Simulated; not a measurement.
The system is AlGaN2.

```
Ga Al N
1.0
     3.14528    0.00000    0.00000
    -1.57264    2.72389    0.00000
     0.00000    0.00000    5.09689
Ga Al N
1 1 2
Direct
  0.66667 0.33333 0.49717
  0.00000 0.00000 0.99926
  0.00000 0.00000 0.62816
  0.66667 0.33333 0.11180
```

The cell comes from a database or a generator and needn't be the stable form of this composition.

* Program: an electronic-structure code
* Task: single point
* Functional: PBE
* Potentials or basis: built-in PAW
* Cutoff: 420 eV (not typed: the program's choice for these potentials)
* k mesh: 10 × 10 × 5
* Occupations: fermi-dirac, width 0.05 eV
* Spin: no spin polarisation

On this cell: pressure 5.0 GPa; largest force 0.027 eV/Å; band gap on the k mesh 2.88 eV, direct.

The same run follows on a disturbed copy (atoms moved at random, drawn with an rms of 0.05 Å):

```
CELL_PARAMETERS angstrom
3.14528 0.00000 0.00000
-1.57264 2.72389 0.00000
0.00000 0.00000 5.09689
ATOMIC_POSITIONS crystal
Ga 0.66400 0.33329 0.50888
Al 0.98713 0.99256 0.00261
N 0.99021 0.99341 0.61836
N 0.67932 0.35706 0.11701
```

**Question.** What does the disturbed cell give?

**Answer.** The energy moves by +35.1 meV/atom; pressure 6.2 GPa; largest force 1.504 eV/Å; band gap on the k mesh 2.82 eV, direct.

Forces in eV/Å, atoms in the order of the input:
```
Ga  -0.177 -0.231 -1.082
Al   0.304  1.269 -0.100
N    0.177  0.344  1.453
N   -0.304 -1.381 -0.272
```

Stress tensor (GPa, compression positive):
```
 4.44 -1.42  0.01
-1.42 12.47 -1.37
 0.01 -1.37  1.58
```

Caveats: odd divisions of the mesh miss points on the zone boundary, where band edges often lie, so the gap on the mesh can be too wide.

Cost: of two timed runs behind this (PBE single point; inputs of 4 atoms), the shorter took 2.8 s of wall time and the longer 12 s, on 2 threads of Intel Xeon at 2.7 GHz. Launch command: `dft run input.yaml --threads 2 --pin off --max-ram 5120MiB --backend cpu --events-out ev --progress --plain --runs-dir out`. The hosts were shared with other jobs. The program was a development build.
